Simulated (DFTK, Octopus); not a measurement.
Given: the input of a run of Octopus 16.4 on SiO2. The cell comes from a database or a generator and needn't be the stable form of this composition.

The input inp:

```
CalculationMode = gs
UnitsOutput = eV_Angstrom
PeriodicDimensions = 3
ExperimentalFeatures = yes
PseudopotentialSet = pseudodojo_pbesol
%LatticeParameters
 1*angstrom | 1*angstrom | 1*angstrom
%
%LatticeVectors
 3.9755720963 | 2.29529762 | 2.6165425814
 -3.9755720963 | 2.29529762 | 2.6165425814
 0 | -4.59059524 | 2.6165425814
%
%ReducedCoordinates
 "Si" | 0.28432908 | 0.5 | 0.71567092
 "Si" | 0.5 | 0.71567092 | 0.28432908
 "Si" | 0.71567092 | 0.28432908 | 0.5
 "O" | 0.333518335 | 0.666481665 | 0
 "O" | 0.666481665 | 0 | 0.333518335
 "O" | 0 | 0.333518335 | 0.666481665
 "O" | 0.69051177 | 0.5 | 0.30948823
 "O" | 0.5 | 0.30948823 | 0.69051177
 "O" | 0.30948823 | 0.69051177 | 0.5
%
%Spacing
 0.12008920*angstrom | 0.12008920*angstrom | 0.12008920*angstrom
%
DerivativesOrder = 8
%KPointsGrid
 5 | 5 | 5
%
KPointsUseSymmetries = yes
XCFunctional = gga_x_pbe_sol + gga_c_pbe_sol
SmearingFunction = fermi_dirac
Smearing = 0.05*eV
ExtraStates = 13
Eigensolver = chebyshev_filter
ConvRelDens = 3e-7
MaximumIter = 120
Mixing = 0.2
%Output
 density | cube
 elf | cube
 potential | cube
%
```

Potentials or basis: pseudodojo_pbesol (PseudoDojo 0.4, PBEsol).

Command:

```console
$ OMP_NUM_THREADS=1 octopus > out.log
```

Set up the same calculation for DFTK 0.8.2. Potentials or basis there: PseudoDojo SR PBEsol 0.4.1 standard (PBEsol), cutoff 1143 eV.

As run (cutoffs and basis follow the program's own potentials, and thresholds, step limits or extra output files can differ):

Contents of run.jl:

```julia
using DFTK
using PseudoPotentialData
using Unitful, UnitfulAtomic
using LinearAlgebra, Printf
include("save.jl")
disable_threading()

# lattice vectors are the columns
lattice = austrip(1u"Å") * [  3.9755720963  -3.9755720963            0.0;
               2.29529762     2.29529762    -4.59059524;
             2.6165425814   2.6165425814   2.6165425814]
symbols   = [:Si, :Si, :Si, :O, :O, :O, :O, :O, :O]
positions = [[0.28432908, 0.5, 0.71567092],
             [0.5, 0.71567092, 0.28432908],
             [0.71567092, 0.28432908, 0.5],
             [0.333518335, 0.666481665, 0.0],
             [0.666481665, 0.0, 0.333518335],
             [0.0, 0.333518335, 0.666481665],
             [0.69051177, 0.5, 0.30948823],
             [0.5, 0.30948823, 0.69051177],
             [0.30948823, 0.69051177, 0.5]]
pseudopotentials = PseudoFamily("dojo.nc.sr.pbesol.v0_4_1.standard.upf")
elements = Dict(s => ElementPsp(s, pseudopotentials) for s in unique(symbols))
atoms    = [elements[s] for s in symbols]

build_model(lattice, positions; symmetries=true) =
    model_DFT(lattice, atoms, positions;
              functionals=PBEsol(),
              temperature=austrip(0.05u"eV"),
              smearing=Smearing.FermiDirac(),
              symmetries)
Ecut  = 42.0  # hartree
kgrid = [5, 5, 5]
tol   = 1e-6
to_GPa = ustrip(uconvert(u"GPa", 1u"hartree/bohr^3"))

model = build_model(lattice, positions)
basis = PlaneWaveBasis(model; Ecut, kgrid)
display(basis)
scfres = self_consistent_field(basis;
                               tol,
                               nbandsalg=AdaptiveBands(model; n_bands_converge=30))
display(scfres.energies)
@printf "Fermi level: %.6f eV\n" ustrip(auconvert(u"eV", something(scfres.εF, NaN)))
forces = compute_forces_cart(scfres)
println("Forces (eV/Å)")
for (s, f) in zip(symbols, forces)
    @printf "%-3s %12.6f %12.6f %12.6f\n" s ustrip.(auconvert.(u"eV/Å", f))...
end
stress = compute_stresses_cart(scfres)
println("Stress (GPa)")
display(round.(stress * to_GPa; digits=4))
println("Levels at the first k-point (eV): ", round.(ustrip.(auconvert.(u"eV", scfres.eigenvalues[1][1:scfres.n_bands_converge])); digits=4))
save_scf!(scfres; forces, stress)
```

Potentials or basis: dojo.nc.sr.pbesol.v0_4_1.standard.upf (PBEsol).

Run with:

```console
$ julia --threads=1 run.jl  # save.jl only writes the numbers to a file and isn't shown; printed stress counts tension as positive; times include loading and compiling
```

Both were run:

|  | Octopus | DFTK |
| --- | --- | --- |
| Largest force | 0.193 eV/Å | 0.191 eV/Å |

Wall times with 9 atoms in the input: PBEsol single point in DFTK, 17 min on one thread of Intel Xeon Platinum 8259CL (Skylake/Cascade Lake). The hosts were shared, so the times are rough.
